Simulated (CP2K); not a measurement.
The system is ThCu2P2.

```
CELL_PARAMETERS angstrom
4.02800 0.00000 0.00000
-2.01400 3.48835 0.00000
0.00000 0.00000 6.46900
ATOMIC_POSITIONS crystal
Th 0.00000 0.00000 0.00000
Cu 0.66667 0.33333 0.36300
Cu 0.33333 0.66667 0.63700
P 0.66667 0.33333 0.73550
P 0.33333 0.66667 0.26450
```

```yaml
Program: CP2K 2026.2
Task: single point
Functional: PBE
Potentials_or_basis: GTH_POTENTIALS Th GTH-PBE-q12; POTENTIAL_UZH Cu GTH-PBE-q11, P GTH-PBE-q5; TZVP-MOLOPT-SR-GTH, TZVP-MOLOPT-PBE-GTH basis
Density_cutoff: 6123 eV
k_mesh: 8 × 8 × 4
Occupations: fermi-dirac, width 0.05 eV
Spin: no spin polarisation
```

On this cell: pressure 0.4 GPa; largest force 0.142 eV/Å; band gap on the k mesh 0.19 eV, indirect (least direct gap 0.62 eV).

The same run follows on a disturbed copy (atoms moved at random, drawn with an rms of 0.05 Å):

```
CELL_PARAMETERS angstrom
4.02800 0.00000 0.00000
-2.01400 3.48835 0.00000
0.00000 0.00000 6.46900
ATOMIC_POSITIONS crystal
Th 0.00242 0.01517 0.99612
Cu 0.65822 0.33600 0.36467
Cu 0.34333 0.66028 0.63658
P 0.67436 0.33484 0.73958
P 0.33752 0.67799 0.26973
```

Problem. What changes?

Solution. The energy moves by +7.2 meV/atom; pressure 0.6 GPa; largest force 0.724 eV/Å; band gap on the k mesh 0.16 eV, indirect (least direct gap 0.60 eV).

Forces on the atoms (eV/Å):
```
Th   0.242 -0.236  0.641
Cu   0.109  0.097 -0.127
Cu  -0.093  0.103  0.130
P   -0.113  0.119 -0.418
P   -0.136 -0.077 -0.221
```

Stress tensor (GPa, compression positive):
```
 0.66 -0.34  0.82
-0.34  0.31 -0.53
 0.82 -0.53  0.82
```

Caveats: spin-orbit coupling is left out, which moves the levels of the heavy elements; the basis of atomic orbitals isn't converged, which shifts pressures, moduli and gaps.

A k mesh can miss the band edges.

Cost: of two timed runs behind this (PBE single point; inputs of 5 atoms), the shorter took 3.8 min of wall time and the longer 5.2 min, on 2 threads of Arm Neoverse V1. Launch command: `OMP_NUM_THREADS=2 cp2k.psmp -i thcu2p2_scf.inp -o thcu2p2_scf.out`. The hosts were shared with other jobs.
